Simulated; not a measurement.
BaC2: the effect of target pressure

Crystal: BaC2.

```
Ba C
1.0
    -2.20352    2.20352    3.63449
     2.20352   -2.20352    3.63449
     2.20352    2.20352   -3.63449
Ba C
1 2
Direct
  0.00000 0.00000 0.00000
  0.41299 0.41299 0.00000
  0.58701 0.58701 0.00000
```

The cell comes from a database or a generator and needn't be the stable form of this composition.

Alike in all runs:

- Program: an electronic-structure code
- Task: relaxation of cell and atoms
- Functional: PBEsol
- Potentials or basis: built-in PAW
- Cutoff: 420 eV (not typed: the program's choice for these potentials)
- k mesh: 9 × 9 × 9
- Occupations: fermi-dirac, width 0.05 eV
- Spin: no spin polarisation

Each run relaxes the cell or the atoms first.

Q: One run gave: relaxed volume 19.01 Å³/atom; gap on the mesh 0.79 eV. Which target pressure did it use?
A. 5 GPa
B. 30 GPa
C. 0 GPa
D. 10 GPa
E. 20 GPa

A: D.

| target pressure | relaxed volume (Å³/atom) | gap on the mesh (eV) |
| --- | --- | --- |
| 0 GPa | 22.25 | 1.41 |
| 2 GPa | 21.35 | 1.26 |
| 5 GPa | 20.30 | 1.07 |
| 10 GPa | 19.01 | 0.79 |
| 20 GPa | 17.27 | 0.29 |
| 30 GPa | 16.05 | none |

Caveats: the plane-wave basis is chosen anew once the cell has moved, so the energies of steps on either side of that aren't comparable; the PAW data sets come from PBE, with cores solved anew for the run's functional, which leaves a small shift of forces and pressure; odd divisions of the mesh miss points on the zone boundary, where band edges often lie, so the gap on the mesh can be too wide (some runs); spin-orbit coupling is left out, which moves the levels of the heavy elements (some runs); the volume moved by over 15 % (some runs).

A k mesh can miss the band edges.

A gap of «none» marks a metal or a gap under the smearing width.

Time and hardware: 6 timed runs behind this (PBEsol cell relaxation; inputs of 3 atoms) needed 12 to 15 s of wall time each (median 14 s), on 2 threads of Intel Xeon 6975P-C (Granite Rapids). Launch command: `dft run input.yaml --threads 2 --pin off --max-ram 5632MiB --backend cpu --events-out ev --progress --plain --runs-dir out`. The hosts were shared, so the times are rough. The program was a development build.
